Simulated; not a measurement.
# How MgSe answers to pressure

```xyz
4
Lattice="4.2215 0.0000 0.0000 -2.1107 3.6559 0.0000 0.0000 0.0000 6.8167" Properties=species:S:1:pos:R:3 pbc="T T T"
Mg    2.1107    1.2186    3.3969
Mg    0.0000    2.4373    6.8052
Se    2.1107    1.2186    5.9761
Se    0.0000    2.4373    2.5678
```

The conventional cell has a = 4.221 Å, b = 4.221 Å, c = 6.817 Å, α = 90.00°, β = 90.00°, γ = 120.00°. Mg (atom 1) is surrounded by 4 Se at 2.57 to 2.58 Å. Se (atom 3) has 4 Mg at 2.57 to 2.58 Å as nearest neighbours.

The cell is the one relaxed in the Materials Project (mp-1018040), not relaxed further here; entries there can be hypothetical.

Level of theory: DFT, PBEsol, all-electron LAPW, scalar-relativistic.

Numerical set-up: a Γ-centred 7×7×4 k mesh, Fermi–Dirac smearing of 0.01 eV, basis error target 0.5 meV/atom, no spin polarisation.

The cell is scaled evenly with fractional coordinates held. Semilocal gaps are too small, but their slopes carry over better.

```
V/V(cell)  P (GPa)  gap on the k mesh (eV)
   0.9400     3.00                   2.785
   0.9600     1.80                   2.692
   0.9800     0.71                   2.603
   0.9900     0.21                   2.560
   1.0000    -0.26                   2.518
   1.0100    -0.72                   2.476
   1.0200    -1.15                   2.435
   1.0400    -1.95                   2.356
```

Problem. From the rows at 0.9900 and 1.0100, what is the bulk modulus at the cell's volume?

Solution. B = −ΔP/Δln V = −[(-0.72) − (0.21)]/0.02000 = 46.5 GPa.

Problem. What are the gap's volume deformation potential and pressure coefficient?

Solution. dEg/dln V = (2.476 − 2.560)/0.02000 = -4.20 eV, and dEg/dP = −(dEg/dln V)/B = 90 meV/GPa: pressure widens the gap.

Problem. Predict the row at V/V(cell) = 1.0600. How far is a linear estimate of P off?

Solution. P = -2.67 GPa, gap 2.279 eV. The linear estimate P(cell) − B ln(V/V(cell)) = -2.97 GPa misses by 0.30 GPa, since the modulus falls on expansion.

Run times: 9 timed runs behind this (inputs of 4 atoms) took 57 to 80 s of wall time each (median 60 s), on one thread of Arm Neoverse V1. Launch command: `dft run input.yaml --threads 1 --pin off --max-ram 6144MiB --backend cpu --events-out ev --progress --plain --runs-dir out`. The hosts were shared, and the program was a development build.
